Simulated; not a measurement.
Two states of EuIn2Au

```xyz
8
Lattice="2.3690 5.5948 0.0000 2.3690 -5.5948 0.0000 0.0000 0.0000 -7.6268" Properties=species:S:1:pos:R:3 pbc="T T T"
In    2.3690   -1.5258   -7.2274
In    2.3690    1.5258   -3.4140
In    2.3690    1.5258   -0.3994
In    2.3690   -1.5258   -4.2128
Au    2.3690    3.2390   -5.7201
Au    2.3690   -3.2390   -1.9067
Eu    2.3690   -4.7452   -5.7201
Eu    2.3690    4.7452   -1.9067
```

Single point with PBE. Cutoff 420 eV, PAW datasets, 5×5×3 Γ-centred k mesh, methfessel-paxton filling (width 0.0281 eV).

State A: Eu7 up, Eu8 up (collinear spin). State B: Eu7 up, Eu8 down (collinear spin).

Task: Which state is lower, and how do they differ?

Result: State A is lower by 3.1 meV an atom at zero smearing. So small a gap isn't resolved on this mesh where a state is a metal.

```json
{"state": "A", "free energy (meV/atom)": "0.0", "largest moment in a small sphere (μB)": "6.81", "net moment (μB/cell)": "14.15", "gap on mesh (eV)": "metal", "pressure (GPa)": "-0.1", "largest force (eV/Å)": "0.17"}
{"state": "B", "free energy (meV/atom)": "3.0", "largest moment in a small sphere (μB)": "6.79", "net moment (μB/cell)": "0.00", "gap on mesh (eV)": "metal", "pressure (GPa)": "0.0", "largest force (eV/Å)": "0.17"}
```

Origin: a database entry at a rescaled volume. Caveats: f shells without a U or exact exchange are poorly placed.

Of two timed runs behind this (inputs of 8 atoms), the shorter took 3.5 min of wall time and the longer 3.8 min, on one thread (processor not recorded). The program was a development build.
